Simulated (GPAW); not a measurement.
Cl:

```
Cl
1.0
     3.14500   -2.25000    0.00000
     3.14500    2.25000    0.00000
     0.00000    0.00000    8.21000
Cl
4
Direct
  0.37000 0.63000 0.40000
  0.13000 0.87000 0.90000
  0.63000 0.37000 0.60000
  0.87000 0.13000 0.10000
```

```yaml
Program: GPAW 26.7.0
Task: relaxation of cell and atoms
Functional: PBEsol
Potentials_or_basis: PAW data sets generated in the run's folder for this functional
Cutoff: 600 eV
Basis: pw
k_mesh: 5 × 5 × 3
Occupations: fermi-dirac, width 0.05 eV
Spin: no spin polarisation
```

At the start: pressure -0.9 GPa; volume 29.05 Å³/atom.

Problem. Where does the relaxation end?

Solution. Over 23 steps the energy falls by 27.0 meV/atom and the volume is 26.20 Å³/atom (-9.8 %); space group Cmce (No. 64, to 0.05 Å).

The path:
```csv
step,energy change (eV),largest force (eV/Å),pressure (GPa),volume (Å³)
1,0.0000,0.1229,-0.86,116.19
2,-0.0022,0.0974,-0.72,116.00
3,-0.0084,0.2551,-0.23,114.98
4,-0.0140,0.3647,0.02,113.98
5,-0.0353,0.6125,0.76,109.44
6,-0.0478,0.5310,1.00,106.05
7,-0.0602,0.2680,0.44,105.91
8,-0.0656,0.0617,-0.18,106.41
9,-0.0660,0.0699,-0.22,106.11
10,-0.0673,0.1097,-0.30,105.52
11,-0.0709,0.1931,-0.39,104.13
12,-0.0778,0.2729,-0.41,101.79
13,-0.0841,0.2603,-0.29,99.94
14,-0.0887,0.1564,-0.09,99.91
15,-0.0914,0.0194,0.22,100.45
16,-0.0916,0.0218,0.18,100.49
17,-0.0922,0.0451,0.08,100.60
18,-0.0940,0.0858,-0.06,100.97
19,-0.0975,0.1309,-0.24,101.81
20,-0.1018,0.1456,-0.34,103.03
21,-0.1059,0.1019,-0.27,104.14
22,-0.1079,0.0223,-0.07,104.74
23,-0.1081,0.0030,-0.01,104.78
```

Final structure:
```cif
data_structure
_symmetry_space_group_name_H-M 'P 1'
_symmetry_Int_Tables_number 1
_cell_length_a 3.9120
_cell_length_b 3.9120
_cell_length_c 7.9695
_cell_angle_alpha 89.999
_cell_angle_beta 90.001
_cell_angle_gamma 59.217
_cell_volume 104.78
loop_
_atom_site_label
_atom_site_type_symbol
_atom_site_fract_x
_atom_site_fract_y
_atom_site_fract_z
_atom_site_occupancy
Cl1 Cl 0.37134 0.62866 0.38829 1
Cl2 Cl 0.12858 0.87142 0.88828 1
Cl3 Cl 0.62866 0.37134 0.61171 1
Cl4 Cl 0.87142 0.12858 0.11172 1
```

Caveat: the real-space grid changes only in steps as the cell moves.

Timing: the PBEsol cell relaxation behind this (4 atoms in its input) took 7.5 min of wall time on one thread of Intel Xeon 6975P-C (Granite Rapids). The host was shared with other jobs, which can slow a run.
